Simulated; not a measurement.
Ca2Si (Fm-3m) from a database of computed structures (r2SCAN geometry), in the program:

```
Ca Si
1.0
     0.00000    3.57971    3.57971
     3.57971    0.00000    3.57971
     3.57971    3.57971    0.00000
Ca Si
2 1
Direct
  0.75000 0.75000 0.75000
  0.25000 0.25000 0.25000
  0.00000 0.00000 0.00000
```

G0W0@r2SCAN with 345 empty bands, a screening cutoff of 140 eV and a 4×4×4 mesh (PAW, contour deformation) gives 1.160 eV over the mesh points, from an r2SCAN gap of 0.779 eV; it sums over 357 bands with 331 plane waves in the screening and a wave cutoff of 500 eV. No extrapolation in bands, cutoff or mesh was made for G0W0. Calculated for a static, non-magnetic cell.

Q: Estimate the gap with potentials of the kind norm-conserving.

A: 1.152 eV (-0.008 eV), from a Kohn-Sham gap of 0.783 eV.

Q: Estimate the gap with empty bands 149, screening cutoff 80 eV.

A: 1.107 eV (-0.053 eV), from a Kohn-Sham gap of 0.779 eV.

Timing: 3 timed runs behind this (inputs of 3 atoms) needed 20 s to 3.5 min of wall time each, on 2 threads of Arm Neoverse V2. The hosts were shared, so the times are rough. The program was a development build.
